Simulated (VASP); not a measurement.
Wanted: the native input for a VASP 6.6.1 run.

```
Task                   : single point
Functional             : PBE
Potentials or basis    : VASP PAW PBE potentials, release 64 (Hf_pv, S)
Cutoff                 : 520 eV
k mesh                 : 8 × 8 × 5
Occupations            : fermi-dirac, width 0.05 eV
Spin                   : no spin polarisation
Further INCAR settings : ALGO = Normal; EDIFF = 1e-07; NBANDS = 18
```

The structure of HfS2 lies in POSCAR:

```
HfS2
1.0
    3.6396641800      0.0000000000      0.0000000000
   -1.8198320900      3.1520416411      0.0000000000
    0.0000000000      0.0000000000      6.0555624700
Hf S
1 2
Direct
   -0.0008010000     -0.0257780000      0.0074280000
    0.3306800000      0.6486160000      0.2380870000
    0.6533420000      0.3243540000      0.7557940000
```

The cell is a database's computed one.

The cell isn't the ideal one: atoms moved at random, drawn with an rms of 0.05 Å.

The input as run:

INCAR

```
ALGO     = Normal         # electronic algorithm
EDIFF    = 1E-7           # SCF threshold, eV
ENCUT    = 520            # plane-wave cutoff, eV
GGA      = PE             # functional
ISIF     = 2              # what is computed and relaxed
ISMEAR   = -1             # smearing method
LASPH    = True           # aspherical terms in the spheres
LCHARG   = False          # write CHGCAR
LREAL    = False          # projectors in reciprocal space
LWAVE    = False          # write WAVECAR
NBANDS   = 18             # bands
NELM     = 60             # most SCF steps
PREC     = Accurate       # precision mode
SIGMA    = 0.05           # smearing width, eV
```

KPOINTS

```
k-points
0
Gamma
  8 8 5
```

Potentials or basis: VASP PAW PBE potentials, release 64 (Hf_pv, S).

Command:

```console
$ cat potpaw_PBE.64/Hf_pv/POTCAR potpaw_PBE.64/S/POTCAR > POTCAR
$ mpirun -np 1 vasp_std > vasp.out
```

It gave:

```json
{
 "Pressure": "-0.2 GPa",
 "Largest force": "0.949 eV/Å",
 "Band gap on the k mesh": "1.15 eV, indirect (least direct gap 1.94 eV)"
}
```

Caveat: spin-orbit coupling is left out, which moves the levels of the heavy elements; an odd mesh through Γ misses points on the zone boundary, where band edges often lie.

Run time: 120 s on 1 thread of Intel(R) Xeon(R) Platinum 8559C (Emerald Rapids), with other jobs on the host, peak memory 0.32 GiB.
